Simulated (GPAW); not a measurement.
Input of a GPAW 26.7.0 run:

File run.py:

```python
from ase import Atoms
from ase.calculators.mixing import SumCalculator
from ase.filters import FrechetCellFilter
from ase.io import write
from ase.optimize import BFGS
from dftd3.ase import DFTD3
from gpaw import GPAW, PW, setup_paths

setup_paths.insert(0, '.')

atoms = Atoms(['Co', 'Co'],
              cell=[[2.4719999032, 0.0, 0.0],
                    [-1.2359999516, 2.1408147143, 0.0],
                    [0.0, 0.0, 4.02114408]],
              scaled_positions=[[0.6666666667, 0.3333333333, 0.75],
                                [0.3333333333, 0.6666666667, 0.25]],
              pbc=True)
atoms.set_initial_magnetic_moments([2.0, 2.0])

calc = GPAW(mode=PW(600),
            xc='PBEsol',
            kpts={'size': (9, 9, 5), 'gamma': True},
            occupations={'name': 'fermi-dirac', 'width': 0.05},
            nbands=21,
            convergence={'density': 1e-05, 'forces': 0.0001},
            maxiter=150,
            txt='gpaw.txt')
atoms.calc = SumCalculator([calc, DFTD3(method='pbesol', damping='d3zero')])
opt = BFGS(FrechetCellFilter(atoms), trajectory='relax.traj', logfile='-')
done = opt.run(fmax=0.02, steps=60)
calc.write('gs.gpw')
write('result.traj', atoms)
print('Converged:', done)
print('Cell:', atoms.cell.cellpar().round(4))
print('Volume:', round(atoms.get_volume(), 4))
print(atoms.get_scaled_positions().round(5))
```

Potentials or basis: PAW data sets generated in the run's folder for this functional, pw.

Command:

```sh
$ gpaw-setup -f PBEsol Co
$ OMP_NUM_THREADS=1 python run.py
```

Problem. Predict the space group after relaxing (to 0.05 Å).

Solution. P6_3/mmc (No. 194).

Problem. Predict the relaxed volume.

Solution. 10.14 Å³/atom.

Problem. Estimate the site moments.

Solution. Co +1.58 μB.

Final structure:
```
CELL_PARAMETERS angstrom
2.43564 0.00000 0.00000
-1.21782 2.10932 0.00000
0.00000 0.00000 3.94802
ATOMIC_POSITIONS crystal
Co 0.66667 0.33333 0.75000
Co 0.33333 0.66667 0.25000
```

Caveat: each step starts from the last one's moments, so a moment once lost doesn't come back; the real-space grid changes only in steps as the cell moves; pairwise dispersion overbinds metals, which lowers pressure and volume.

The PBEsol+D3 cell relaxation behind this (2 atoms in its input) took 2.8 min of wall time on one thread of Intel Xeon Platinum 8488C (Sapphire Rapids). The host was shared with other jobs.
